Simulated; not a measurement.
CaHClO: where the heat goes in a short trajectory

Method: DFT PBE, scalar-relativistic, plane waves, PAW. The runs took a 420 eV cutoff, a shifted (0.5, 0.5, 0.0 steps) 4×2×1 mesh and Fermi–Dirac smearing (0.039 eV). The mesh is coarse. No spin polarisation.

16 atoms start on the lattice sites below (V = 257.0 Å³, 1.01 times the source cell's; static pressure 0.73 GPa, largest force component 0.18 eV/Å) with velocities drawn for 450 K; Nosé–Hoover thermostat aiming at the same temperature, fixed cell, 75 steps of 0.5 fs.

```
Ca H Cl O
1.0
    -1.94135   -3.36251    0.00000
    -5.82404    3.36251    0.00000
     0.00000    0.00000   -9.84242
Ca H Cl O
4 4 4 4
Cartesian
  -3.8827 2.2417 -9.8417
  -1.9413 -1.1208 -9.8417
  -1.9413 1.1208 -4.9205
  -5.8240 1.1208 -4.9205
  -3.8827 0.0000 -8.1993
  0.0000 0.0000 -8.1993
  -3.8827 0.0000 -3.2781
  0.0000 0.0000 -3.2781
  -3.8827 2.2417 -6.7257
  -1.9413 -1.1208 -6.7257
  -1.9413 1.1208 -1.8045
  -5.8240 1.1208 -1.8045
  -3.8827 0.0000 -9.1719
  0.0000 0.0000 -9.1719
  -3.8827 0.0000 -4.2507
  0.0000 0.0000 -4.2507
```

```
t (fs) T (K) kinetic energy (meV/atom) potential energy over the first frame (meV/atom) P with the kinetic part (GPa)
   0.0    450                       54.5                                               0.0                           1.11
   2.5    390                       47.2                                               7.4                          -0.03
   5.0    384                       46.6                                               8.0                           0.61
   7.5    294                       35.6                                              19.1                           1.54
  10.0    258                       31.3                                              23.4                           0.45
  12.5    195                       23.6                                              31.1                          -0.18
  15.0    214                       25.9                                              28.8                           0.94
  17.5    225                       27.3                                              27.5                           1.32
  20.0    255                       30.9                                              24.0                           0.06
  22.5    270                       32.8                                              22.3                           0.04
  25.0    286                       34.7                                              20.5                           1.33
  27.5    272                       32.9                                              22.4                           1.05
  30.0    195                       23.7                                              31.9                          -0.09
  32.5    174                       21.1                                              34.5                           0.43
  35.0    117                       14.2                                              41.7                           1.58
  37.5    141                       17.1                                              38.7                           0.74
```

T counts 3N − 3 degrees of freedom. Means over every step of the second half, not only the rows shown: T = 217 K, kinetic energy 26.3 meV/atom, potential energy 29.0 meV/atom, P = 0.66 GPa.

Problem. Does the potential energy follow equipartition for harmonic vibrations?

Solution. In a harmonic crystal each vibration holds as much potential as kinetic energy on average, here 26.3 meV/atom. The run has 29.0, a ratio of 1.10. That is near one, as for a crystal vibrating about its sites. So short a run gives a rough mean. T is still well under the temperature that the thermostat aims for.

Problem. Split the rise of pressure into the kinetic part and the rest. Can a thermal Grüneisen parameter be estimated?

Solution. The program counts the kinetic part as N k_B T/V = 0.19 GPa. The pressure lies -0.07 GPa over the static one in all, so the forces add -0.25 GPa. For a harmonic mode with ω ∝ V^(−γ) and an amplitude that scales with the cell, the forces add (2γ − 2/3)U/V, which needs no equipartition; when U equals the kinetic energy K, this and the kinetic part 2K/(3V) sum to the Mie–Grüneisen γE_th/V. With U = N × 29.0 meV, γ = 1/3 + V ΔP_forces/(2U) = -0.10, for harmonic vibrations a mean over the modes weighted by their potential energy, for uniform scaling of the cell (in a layered or otherwise anisotropic crystal this differs from γ under hydrostatic pressure). Most solids fall between 1 and 3, and tetrahedral, framework and layered ones often lower; anharmonic motion and pressure swings in a cell of 16 atoms make this value uncertain by tenths or more.

Wall time of the runs with 16 atoms in the input: PBE single point, 1.5 s; PBE dynamics run, 65 s. They ran on 4 threads (processor not recorded). Launch command: `dft run input.yaml --threads 4 --pin off --max-ram 5120MiB --backend cpu --events-out ev --progress --plain --runs-dir out`. Each time covers all that its run computed. The program was a development build.
